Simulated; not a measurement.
# ZnFe: strain energy, fitted

ZnFe, P4/mmm, a = 2.565 Å, c = 3.852 Å. The structure is a Materials Project entry; whether it is the stable form wasn't checked. The program: PBE, PAW, 420 eV, Γ-centred 16×16×12 mesh on 2 atoms, Gaussian smearing 0.10 eV; collinear spin, largest moment 2.4 μB. Series: equal strain along all axes, cell held, atoms fixed by symmetry; x is the strain in per cent. y is the free energy over the unstrained cell, V0 = 12.673 Å³/atom.

```
x (%) y (meV/atom)
 -3.0             ?
 -2.0         20.80
 -1.0          5.01
  0.0          0.00
  1.0          4.63
  2.0         17.87
  3.0         38.81
```

**Question.** Fit y = c2 x² + c3 x³ to the other rows, turn c2 into a modulus, and predict the missing energy.

**Answer.** Least squares on the rows shown. y = 4.8406 x² − 0.17721 x³. In eV per unit strain² c2 is 48.41; the stiffness is B for this strain (E = 9/2 B V0 ε², shape held): 2 × 48.41 × 160.2 / (9 × 12.673) = 136 GPa. At x = -3.0 the fit asked for gives 48.35 meV/atom. The run gave 48.59 meV/atom, so the fit is 0.24 meV/atom too low, 0.49 % of the span of the series, against an rms of 0.04 meV/atom on the fitted rows. The row lies outside the fitted range. With a term in x⁴ added, a fit to the same known rows predicts 48.70 meV/atom, a smaller miss on the other side.

Only parallel moments were tried here.

Run times: 7 of the runs behind this (PBE single point; inputs of 2 atoms) took 28 to 36 s of wall time each (median 36 s), on one thread (processor not recorded). Launch command: `dft run input.yaml --threads 1 --pin off --max-ram 1331MiB --backend cpu --events-out ev --progress --plain --runs-dir out`. The program was a development build.
